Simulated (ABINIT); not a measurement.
TaN in ABINIT: the effect of target pressure

Crystal: TaN.

```
CELL_PARAMETERS angstrom
0.00000 2.21132 2.21132
2.21132 0.00000 2.21132
2.21132 2.21132 0.00000
ATOMIC_POSITIONS crystal
Ta 0.50000 0.50000 0.50000
N 0.00000 0.00000 0.00000
```

The cell comes from a database or a generator and needn't be the stable form of this composition.

Alike in all runs:

| Quantity | Value |
| --- | --- |
| Program | ABINIT 10.8.3 (patched build) |
| Task | relaxation of cell and atoms |
| Functional | PBEsol |
| Potentials or basis | JTH PAW PBE v2.0 |
| Cutoff | 707 eV |
| k mesh | 10 × 10 × 10 |
| Occupations | fermi-dirac, width 0.05 eV |
| Spin | no spin polarisation |

Each run relaxes the cell or the atoms first.

Question: One run gave: relaxed volume 10.48 Å³/atom. Which target pressure did it use?
A. 0 GPa
B. 10 GPa
C. 20 GPa

Answer: A.

```csv
target pressure,relaxed volume (Å³/atom)
0 GPa,10.48
10 GPa,10.21
20 GPa,9.97
```

Caveats: the PAW data sets were made with another functional, which shifts forces and pressure a little.

Timing: 3 timed runs behind this (PBEsol cell relaxation; inputs of 2 atoms) needed 68 to 87 s of wall time each, on one thread of Intel Xeon 6975P-C (Granite Rapids). Launch command: `abinit run.abi > log 2>&1`. The hosts were shared with other jobs, which can slow a run.
